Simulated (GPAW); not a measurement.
# KVF3 (Pm-3m) in GPAW: convergence with smearing function

Aim: find how far smearing function must go before the results for KVF3 settle, at PBE. This setting moves, with any that are tied to it; all else stays.

Program: GPAW 26.7.0. These are calculated values, not measurements. Logs are shortened: lines on timing, memory, paths and dates and some standing lists are left out, and cuts for length are marked. The log counts tension as positive stress, the text compression.

**1. The crystal as given**

Symmetry: Pm-3m, No. 221, cubic system. Conventional cell: a = 4.131 Å, b = 4.131 Å, c = 4.131 Å, α = 90.00°, β = 90.00°, γ = 90.00°. V (site symmetry m-3m) is surrounded by 6 F at 2.07 Å. K (site symmetry m-3m) has 12 F at 2.92 Å as nearest neighbours. F (site symmetry 4/mmm) has 2 V at 2.07 Å as nearest neighbours.

**2. With smearing function fermi-dirac**

Input file run.py:

```python
from ase import Atoms
from ase.dft.bandgap import bandgap
from ase.io import write
from ase.units import GPa
from gpaw import GPAW, PW

atoms = Atoms(['V', 'K', 'F', 'F', 'F'],
              cell=[[4.131, 0.0, 0.0],
                    [0.0, 4.131, 0.0],
                    [0.0, 0.0, 4.131]],
              scaled_positions=[[0.5, 0.5, 0.5],
                                [0.0, 0.0, 0.0],
                                [0.5, 0.0, 0.5],
                                [0.0, 0.5, 0.5],
                                [0.5, 0.5, 0.0]],
              pbc=True)
atoms.set_initial_magnetic_moments([2.0, 0.0, 0.0, 0.0, 0.0])

calc = GPAW(mode=PW(800),
            xc='PBE',
            kpts={'size': (4, 4, 4), 'gamma': True},
            occupations={'name': 'fermi-dirac', 'width': 0.1},
            nbands=38,
            convergence={'density': 1e-05, 'energy': 1e-05},
            maxiter=100,
            txt='gpaw.txt')
atoms.calc = calc
energy = atoms.get_potential_energy()
forces = atoms.get_forces()
stress = atoms.get_stress()
calc.write('gs.gpw')
write('result.traj', atoms)
print(f'Energy: {energy:.6f} eV')
print('Forces (eV/A):')
print(forces.round(4))
print('Stress (GPa):', (stress / GPa).round(3))
print('Moments:', calc.get_magnetic_moments().round(3))
print('Fermi level:', round(calc.get_fermi_level(), 4), 'eV')
print(f'Gap: {bandgap(calc)[0]:.4f} eV, direct: {bandgap(calc, direct=True)[0]:.4f} eV')
```

Potentials or basis: GPAW PAW data sets (gpaw-data 1.2.1), pw.

Run with:

```console
$ OMP_NUM_THREADS=1 python run.py
```

gpaw.txt:

```text
__  _  _
 | _ |_)|_||  |
 |__||  | ||/\| - 26.7.0

Input parameters:
  mode=PW(ecut=800.0),
  convergence={'density': 1e-05, 'energy': 1e-05},
  kpts=MonkhorstPack(size=(4, 4, 4), gamma=True),
  maxiter=100,
  nbands=38,
  occupations=Occupations(name='fermi-dirac', width=0.1),
  xc=XC(name='PBE')

Diagonalizing LCAO Hamiltonian
Converting LCAO to pw mode
    .---------.
   /|         |
  / |         |
 *  |         |
 |F |  V      |
 |  .---------.
 | /  F      /
 |/    F    /
 K---------*

Atoms  # Å, Bohr magnetons
|   | symbol |        x |        y |        z |    initial magnetic moments |
|---|--------|----------|----------|----------|-----------------------------|
| 0 |      V | 2.065500 | 2.065500 | 2.065500 | ( 0.0000,  0.0000,  2.0000) |
| 1 |      K | 0.000000 | 0.000000 | 0.000000 | ( 0.0000,  0.0000,  0.0000) |
| 2 |      F | 2.065500 | 0.000000 | 2.065500 | ( 0.0000,  0.0000,  0.0000) |
| 3 |      F | 0.000000 | 2.065500 | 2.065500 | ( 0.0000,  0.0000,  0.0000) |
| 4 |      F | 2.065500 | 2.065500 | 0.000000 | ( 0.0000,  0.0000,  0.0000) |

Unit cell  # Å
| periodic |        x |        y |        z |  lengths |    angles |
|----------|----------|----------|----------|----------|-----------|
|      yes | 4.131000 | 0.000000 | 0.000000 | 4.131000 | 90.000000 |
|      yes | 0.000000 | 4.131000 | 0.000000 | 4.131000 | 90.000000 |
|      yes | 0.000000 | 0.000000 | 4.131000 | 4.131000 | 90.000000 |

Number of symmetries: 48
Symmetry operations  # r_c * U_cc + t_c -> r_c
|    | kind |            matrix            |
|----|------|------------------------------|
|  0 |  E   |  1, 0, 0,  0, 1, 0,  0, 0, 1 |
|  1 |  σ   |  1, 0, 0,  0, 1, 0,  0, 0,-1 |
|  2 |  σ   |  1, 0, 0,  0, 0, 1,  0, 1, 0 |
|  3 |  C4  |  1, 0, 0,  0, 0, 1,  0,-1, 0 |
|  4 |  C4  |  1, 0, 0,  0, 0,-1,  0, 1, 0 |
|  5 |  σ   |  1, 0, 0,  0, 0,-1,  0,-1, 0 |
|  6 |  σ   |  1, 0, 0,  0,-1, 0,  0, 0, 1 |
|  7 |  C2  |  1, 0, 0,  0,-1, 0,  0, 0,-1 |
|  8 |  σ   |  0, 1, 0,  1, 0, 0,  0, 0, 1 |
|  9 |  C2  |  0, 1, 0,  1, 0, 0,  0, 0,-1 |
| 10 |  C3  |  0, 1, 0,  0, 0, 1,  1, 0, 0 |
| 11 |  S6  |  0, 1, 0,  0, 0, 1, -1, 0, 0 |
| 12 |  S6  |  0, 1, 0,  0, 0,-1,  1, 0, 0 |
| 13 |  C3  |  0, 1, 0,  0, 0,-1, -1, 0, 0 |
| 14 |  C4  |  0, 1, 0, -1, 0, 0,  0, 0, 1 |
| 15 |  S4  |  0, 1, 0, -1, 0, 0,  0, 0,-1 |
| 16 |  C3  |  0, 0, 1,  1, 0, 0,  0, 1, 0 |
| 17 |  S6  |  0, 0, 1,  1, 0, 0,  0,-1, 0 |
| 18 |  σ   |  0, 0, 1,  0, 1, 0,  1, 0, 0 |
| 19 |  C4  |  0, 0, 1,  0, 1, 0, -1, 0, 0 |
| 20 |  C2  |  0, 0, 1,  0,-1, 0,  1, 0, 0 |
| 21 |  S4  |  0, 0, 1,  0,-1, 0, -1, 0, 0 |
| 22 |  S6  |  0, 0, 1, -1, 0, 0,  0, 1, 0 |
| 23 |  C3  |  0, 0, 1, -1, 0, 0,  0,-1, 0 |
| 24 |  S6  |  0, 0,-1,  1, 0, 0,  0, 1, 0 |
| 25 |  C3  |  0, 0,-1,  1, 0, 0,  0,-1, 0 |
| 26 |  C4  |  0, 0,-1,  0, 1, 0,  1, 0, 0 |
| 27 |  σ   |  0, 0,-1,  0, 1, 0, -1, 0, 0 |
| 28 |  S4  |  0, 0,-1,  0,-1, 0,  1, 0, 0 |
| 29 |  C2  |  0, 0,-1,  0,-1, 0, -1, 0, 0 |
| 30 |  C3  |  0, 0,-1, -1, 0, 0,  0, 1, 0 |
| 31 |  S6  |  0, 0,-1, -1, 0, 0,  0,-1, 0 |
| 32 |  C4  |  0,-1, 0,  1, 0, 0,  0, 0, 1 |
| 33 |  S4  |  0,-1, 0,  1, 0, 0,  0, 0,-1 |
| 34 |  S6  |  0,-1, 0,  0, 0, 1,  1, 0, 0 |
| 35 |  C3  |  0,-1, 0,  0, 0, 1, -1, 0, 0 |
| 36 |  C3  |  0,-1, 0,  0, 0,-1,  1, 0, 0 |
| 37 |  S6  |  0,-1, 0,  0, 0,-1, -1, 0, 0 |
| 38 |  σ   |  0,-1, 0, -1, 0, 0,  0, 0, 1 |
| 39 |  C2  |  0,-1, 0, -1, 0, 0,  0, 0,-1 |
| 40 |  σ   | -1, 0, 0,  0, 1, 0,  0, 0, 1 |
| 41 |  C2  | -1, 0, 0,  0, 1, 0,  0, 0,-1 |
| 42 |  C2  | -1, 0, 0,  0, 0, 1,  0, 1, 0 |
| 43 |  S4  | -1, 0, 0,  0, 0, 1,  0,-1, 0 |
| 44 |  S4  | -1, 0, 0,  0, 0,-1,  0, 1, 0 |
| 45 |  C2  | -1, 0, 0,  0, 0,-1,  0,-1, 0 |
| 46 |  C2  | -1, 0, 0,  0,-1, 0,  0, 0, 1 |
| 47 |  i   | -1, 0, 0,  0,-1, 0,  0, 0,-1 |

BZ-sampling:
  Number of BZ points: 64
  Number of IBZ points: 10

  Monkhorst-Pack size: [4, 4, 4]
  Monkhorst-Pack shift: [0.125, 0.125, 0.125]

K-points  # in reciprocal-cell coordinates
[... 76 lines left out ...]
    | kind |    occ | energy [eV] | rcut [Å] |
    |------|--------|-------------|----------|
    |   3s |  2.000 |     -35.338 |    1.122 |
    |   4s |  1.000 |      -2.319 |    1.122 |
    |   3p |  6.000 |     -18.813 |    1.106 |
    |    p |        |       8.398 |    1.106 |
    |    d |        |       0.000 |    0.937 |

    Using partial waves for K as LCAO basis

  F:
    name:    Fluorine
    Z:       9.0
    valence: 7
    core:    2
    charge:  0.0  # [|e|]
    compensation charges:
      type: gauss
      rc: 0.20  # [Å]
      lmax: 2
    cutoffs:
      filter: 1.14  # [Å]
      core: 0.74  # [Å]
    projectors
    | kind |    occ | energy [eV] | rcut [Å] |
    |------|--------|-------------|----------|
    |   2s |  2.000 |     -29.898 |    0.635 |
    |   2p |  5.000 |     -11.110 |    0.635 |
    |    s |        |      -2.687 |    0.635 |
    |    p |        |      16.102 |    0.635 |
    |    d |        |       0.000 |    0.635 |

    Using partial waves for F as LCAO basis

Reference energy: -50344.991136  # eV

eigensolver:
  PPCG
  Converge bands: occupied
  niter=2

density mixing:
  MSR1-Mixer
  Pratt-step length: 0.05
  Maximum mixing coefficient: 0.75
  Old densities: 10
  SVD Regularization: 0.005
  Good broyden scale: 1.0
  Trust region scale: 1.0
  Backstep threshold: 4.0
  History deletion threshold: 6.0
  Fourier metric: weight=20.0, sigma=0.015

occupation numbers:
  Fermi-Dirac:
    width: 0.1000  # eV

poisson solver:
  ecut: 6400.0  # eV

xc functional:
  name: PBE with 2 nearest neighbor stencil

convergence criteria:
- Maximum integral of absolute [dens]ity change: 1e-05 electrons / valence electron
- Maximum [total energy] change in last 3 cyles: 1e-05 eV / valence electron
- Maximum integral of absolute [eigenst]ate change: 4e-08 eV^2 / valence electron
maximum number of iterations: 100

SCF iterations
|iter     | |      energy | eigst |  dens |  magmom |
|---------|-|-------------|-------|-------|---------|
|iter:   1| |  -28.525986 | +0.14 |       |  +2.0066|
|iter:   2| |  -28.365181 | -1.53 | -1.05 |  +2.0561|
|iter:   3| |  -28.052122 | -1.03 | -1.09 |  +2.5873|
|iter:   4| |  -28.171923 | -2.17 | -1.52 |  +2.8608|
|iter:   5| |  -28.199524 | -3.03 | -1.94 |  +2.9903|
|iter:   6| |  -28.199299 | -3.81 | -2.69 |  +2.9995|
|iter:   7| |  -28.199518c| -4.91 | -3.04 |  +3.0005|
|iter:   8| |  -28.199555c| -6.05 | -3.63 |  +3.0003|
|iter:   9| |  -28.199560c| -7.06 | -4.29 |  +3.0001|
|iter:  10| |  -28.199561c| -8.02c| -4.80 |  +2.9999|
|iter:  11| |  -28.199561c| -9.07c| -5.53c|  +3.0000|

Converged in 11 steps
Energy contributions relative to reference atoms: (reference = -50344.991136)

Energy contributions:
  Kinetic:          28.363453
  Coulomb:         -24.434476
  Zero:             -0.369076
  External:          0.000000
  Xc:              -31.757365
  Entropy:          -0.004197
  Spinorbit:         0.000000
  ----------------------------
  Free energy:     -28.201659
  Extrapolated:    -28.199561

dipole moment: (-27.375381, -27.375381, -27.375381)  # |e|*Ang

Total magnetic moment: (0.000000, 0.000000, 2.999966)

Local magnetic moments
|        x |        y |        z |
|----------|----------|----------|
| 0.000000 | 0.000000 | 2.563054 |  # V    0
| 0.000000 | 0.000000 | 0.002487 |  # K    1
| 0.000000 | 0.000000 | 0.023951 |  # F    2
| 0.000000 | 0.000000 | 0.023951 |  # F    3
| 0.000000 | 0.000000 | 0.023951 |  # F    4

Fermi level: 6.849
Eigenvalues  # (at kpt = [0.000, 0.000, 0.000])
| band index |      eig [eV] | occ [0-1] |      eig [eV] | occ [0-1] |
|------------|---------------|-----------|---------------|-----------|
|          0 |       -58.832 |     1.000 |       -56.201 |     1.000 |
|        ... |               |           |               |           |
|         14 |        -0.344 |     1.000 |        -0.253 |     1.000 |
|         15 |        -0.344 |     1.000 |        -0.253 |     1.000 |
|         16 |        -0.344 |     1.000 |        -0.253 |     1.000 |
|         17 |        -0.119 |     1.000 |        -0.073 |     1.000 |
|         18 |        -0.119 |     1.000 |        -0.073 |     1.000 |
|         19 |        -0.119 |     1.000 |        -0.073 |     1.000 |
|         20 |         5.251 |     1.000 |         7.560 |     0.001 |
|         21 |         5.251 |     1.000 |         8.139 |     0.000 |
|         22 |         5.251 |     1.000 |         8.139 |     0.000 |
|         23 |         7.200 |     0.029 |         8.139 |     0.000 |
|         24 |         7.246 |     0.019 |         8.579 |     0.000 |
|         25 |         7.246 |     0.019 |         8.579 |     0.000 |
|         26 |        10.404 |     0.000 |        10.424 |     0.000 |
|         27 |        10.404 |     0.000 |        10.424 |     0.000 |
|         28 |        12.829 |     0.000 |        13.042 |     0.000 |
|        ... |               |           |               |           |
|         37 |        22.580 |     0.000 |        23.542 |     0.000 |

Gap: 0.768 eV
Transition (v -> c):
  (s=0, k=9, n=22, [0.50, 0.50, 0.50]) -> (s=0, k=0, n=23, [0.00, 0.00, 0.00])
Direct/indirect transitions are different
Direct gap: 1.194 eV
Transition at: (s=0, k=7, n=22, [0.50, 0.50, 0.00])

Forces  # eV/Ang
|        x |        y |       z |
|----------|----------|---------|
|  0.00000 |  0.00000 | 0.00000 |  # V    0
|  0.00000 | -0.00000 | 0.00000 |  # K    1
|  0.00000 |  0.00000 | 0.00000 |  # F    2
|  0.00000 |  0.00000 | 0.00000 |  # F    3
| -0.00000 |  0.00000 | 0.00000 |  # F    4

Stress tensor  # eV/Ang^3
|         x |         y |         z |
|-----------|-----------|-----------|
| -0.012598 |  0.000000 |  0.000000 |
|  0.000000 | -0.012598 |  0.000000 |
|  0.000000 |  0.000000 | -0.012598 |

# Writing to gs.gpw (mode='')
```

Run time: 59 s. Hardware: 1 thread of Arm Neoverse V1, shared host; peak memory 0.24 GiB.

What came out:

```yaml
Free_energy: -28.2017 eV
Pressure: 2.0 GPa
Band_gap_on_the_k_mesh: 0.77 eV, indirect (least direct gap 1.19 eV)
Net_moment: 3.00 μB per cell
Site_moments: V +2.56; K +0.00; F +0.02 μB
```

**3. With smearing function gaussian**

run.py, as its differences from that of step 2:

```diff
@@ -21,3 +21,3 @@
             kpts={'size': (4, 4, 4), 'gamma': True},
-            occupations={'name': 'fermi-dirac', 'width': 0.1},
+            occupations={'name': 'methfessel-paxton', 'order': 0, 'width': 0.1},
             nbands=38,
```

Potentials or basis: GPAW PAW data sets (gpaw-data 1.2.1), pw.

Run with:

```console
$ OMP_NUM_THREADS=1 python run.py
```

Wall time 56 s (1 thread of Arm Neoverse V1, shared host); peak memory 0.23 GiB.

Results (log left out):

| Quantity | Value |
| --- | --- |
| Free energy | -28.2009 eV |
| Pressure | 2.0 GPa |
| Band gap on the k mesh | 0.77 eV, indirect (least direct gap 1.20 eV) |
| Net moment | 3.00 μB per cell |
| Site moments | V +2.56; K +0.00; F +0.02 μB |

**4. With smearing function marzari-vanderbilt**

run.py, as its differences from that of step 3:

```diff
@@ -21,3 +21,3 @@
             kpts={'size': (4, 4, 4), 'gamma': True},
-            occupations={'name': 'methfessel-paxton', 'order': 0, 'width': 0.1},
+            occupations={'name': 'marzari-vanderbilt', 'width': 0.1},
             nbands=38,
```

Run with:

```console
$ OMP_NUM_THREADS=1 python run.py
```

Wall time 56 s (1 thread of Arm Neoverse V1, shared host); peak memory 0.24 GiB.

It converged, with:

* Free energy: -28.1994 eV
* Pressure: 2.0 GPa
* Band gap on the k mesh: 0.77 eV, indirect (least direct gap 1.20 eV)
* Net moment: 3.00 μB per cell
* Site moments: V +2.56; K +0.00; F +0.02 μB

**5. With smearing function methfessel-paxton**

run.py, as its differences from that of step 4:

```diff
@@ -21,3 +21,3 @@
             kpts={'size': (4, 4, 4), 'gamma': True},
-            occupations={'name': 'marzari-vanderbilt', 'width': 0.1},
+            occupations={'name': 'methfessel-paxton', 'width': 0.1},
             nbands=38,
```

Run with:

```console
$ OMP_NUM_THREADS=1 python run.py
```

Wall time 57 s (1 thread of Arm Neoverse V1, shared host); peak memory 0.24 GiB.

Results (log left out):

* Free energy: -28.2009 eV
* Pressure: 2.0 GPa
* Band gap on the k mesh: 0.77 eV, indirect (least direct gap 1.20 eV)
* Net moment: 3.00 μB per cell
* Site moments: V +2.56; K +0.00; F +0.02 μB

**6. With smearing function tetrahedron-method**

run.py, as its differences from that of step 5:

```diff
@@ -21,3 +21,3 @@
             kpts={'size': (4, 4, 4), 'gamma': True},
-            occupations={'name': 'methfessel-paxton', 'width': 0.1},
+            occupations={'name': 'tetrahedron-method'},
             nbands=38,
```

Potentials or basis: GPAW PAW data sets (gpaw-data 1.2.1), pw.

Run with:

```console
$ OMP_NUM_THREADS=1 python run.py
```

Wall time 57 s (1 thread of Arm Neoverse V1, shared host); peak memory 0.24 GiB.

It converged, with:

- Free energy: -28.2009 eV
- Pressure: 2.0 GPa
- Band gap on the k mesh: 0.77 eV, indirect (least direct gap 1.20 eV)
- Net moment: 3.00 μB per cell
- Site moments: V +2.56; K +0.00; F +0.02 μB

**7. With smearing function improved-tetrahedron-method**

run.py, as its differences from that of step 6:

```diff
@@ -21,3 +21,3 @@
             kpts={'size': (4, 4, 4), 'gamma': True},
-            occupations={'name': 'tetrahedron-method'},
+            occupations={'name': 'improved-tetrahedron-method'},
             nbands=38,
```

Run with:

```console
$ OMP_NUM_THREADS=1 python run.py
```

Wall time 55 s (1 thread of Arm Neoverse V1, shared host); peak memory 0.24 GiB.

It converged, with:

```
Free energy            : -28.2009 eV
Pressure               : 2.0 GPa
Band gap on the k mesh : 0.77 eV, indirect (least direct gap 1.20 eV)
Net moment             : 3.00 μB per cell
Site moments           : V +2.56; K +0.00; F +0.02 μB
```

**8. With smearing function fixed**

run.py, as its differences from that of step 7:

```diff
@@ -21,3 +21,3 @@
             kpts={'size': (4, 4, 4), 'gamma': True},
-            occupations={'name': 'improved-tetrahedron-method'},
+            occupations={'width': 0.0},
             nbands=38,
```

Run with:

```console
$ OMP_NUM_THREADS=1 python run.py
```

Run time: 55 s. Hardware: 1 thread of Arm Neoverse V1, shared host; peak memory 0.24 GiB.

The run converged. Its results:

```
Free energy            : -28.2009 eV
Pressure               : 2.0 GPa
Band gap on the k mesh : 0.77 eV, indirect (least direct gap 1.20 eV)
Net moment             : 3.00 μB per cell
Site moments           : V +2.56; K +0.00; F +0.02 μB
```

**9. Summary**

```csv
smearing function,"energy less the tightest run, at zero smearing (meV/atom)",SCF cycles,CPU time (s),peak memory (GiB)
fermi-dirac,0.27,11,59,0.24
gaussian,0.00,11,56,0.23
marzari-vanderbilt,0.30,11,56,0.24
methfessel-paxton,0.00,11,57,0.24
tetrahedron-method,0.00,11,57,0.24
improved-tetrahedron-method,0.00,11,55,0.24
fixed,0.00,11,55,0.24
```

Against the tightest run, the energy stays within 1 meV/atom from fermi-dirac on. The tightest run that finished is the yardstick and may itself not be fully converged.
